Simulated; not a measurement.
Runs of the program on TiTe2. The structure is trigonal, space group P-3m1 (No. 164). Conventional cell: a = 3.777 Å, b = 3.777 Å, c = 6.498 Å, α = 90.00°, β = 90.00°, γ = 120.00°. Around Te (site symmetry 3m) lie 3 Ti at 2.77 Å. Ti (site symmetry -3m) has 6 Te at 2.77 Å as nearest neighbours.

| task | level | U | cell | hubbard projectors | double counting | gap on the mesh (eV) | pressure (GPa) | relaxed volume (Å³/atom) | largest force (eV/Å) |
| --- | --- | --- | --- | --- | --- | --- | --- | --- | --- |
| projected density of states | PBEsol | - | as given | - | - | none | -2.3 | - | (a) |
| projected density of states | PBEsol+U | Ti d U = 1 eV | as given | ortho-atomic (the default) | fll (the default) | none | (c) | - | 0.12 |
| relaxation of cell and atoms | PBE | - | relaxed | - | - | none | 0.0 | 27.86 | - |
| relaxation of cell and atoms | LDA | - | relaxed | - | - | none | 0.0 | 24.60 | - |
| projected density of states | PBEsol+U | Ti d U = 6 eV | as given | ortho-atomic (the default) | fll (the default) | none | 4.4 | - | 0.12 |
| projected density of states | PBEsol+U | Ti d U = 2 eV | as given | ortho-atomic (the default) | fll (the default) | none | -0.8 | - | 0.10 |
| relaxation of cell and atoms | PBEsol | - | relaxed | - | - | none | 0.0 | 25.40 | - |
| relaxation of cell and atoms | revPBE | - | relaxed | - | - | none | 0.0 | 40.80 | - |
| projected density of states | PBEsol+U | Ti d U = 8 eV | as given | ortho-atomic (the default) | fll (the default) | none | 6.6 | - | 0.31 |
| projected density of states | PBEsol+U | Ti d U = 3 eV | as given | ortho-atomic (the default) | fll (the default) | none | 0.1 | - | (d) |
| projected density of states | PBEsol+U | Ti d U = 5 eV | as given | ortho-atomic (the default) | fll (the default) | none | 2.8 | - | 0.03 |
| relaxation of cell and atoms | RPBE | - | relaxed | - | - | none | 0.0 | (b) | - |

Alike in all rows: potentials or basis built-in PAW; no spin polarisation; k mesh 8 × 8 × 4; cutoff (eV) 420; smearing fermi-dirac 0.05 eV.

Task: Fill in the values left out.

Result: (a) 0.13; (b) 38.17; (c) -1.6; (d) 0.08.

Caveats: the PAW data sets come from PBE, with cores solved anew for the run's functional, which leaves a small shift of forces and pressure (some runs); this functional lacks dispersion, which binds the layers, so the pressure and a relaxed spacing across them are unreliable (some runs); U without spin polarisation on a metal has little footing (some runs); the U is typed as a test and isn't derived for this compound (some runs); the plane-wave basis is chosen anew once the cell has moved, so the energies of steps on either side of that aren't comparable (some runs); the volume moved by over 15 % (some runs); this functional lacks dispersion, which binds the layers, so the pressure and a relaxed spacing across them are unreliable, and here the layers came unbound (some runs).

A k mesh can miss the band edges, and the runs leave out spin-orbit coupling on Te.

A gap of «none» marks a metal or a gap under the smearing width.

Run times: 12 timed runs behind this (inputs of 3 atoms) needed 4.2 to 51 s of wall time each (median 7.1 s), on 2 threads of Intel Xeon Platinum 8488C (Sapphire Rapids). For example: PBE cell relaxation, 11 s; PBEsol cell relaxation, 12 s; LDA cell relaxation, 13 s; RPBE cell relaxation, 45 s; revPBE cell relaxation, 51 s. Launch command: `dft run input.yaml --threads 2 --pin off --max-ram 5632MiB --backend cpu --events-out ev --progress --plain --runs-dir out`. Each time covers all that its run computed. The hosts were shared, and the program was a development build.
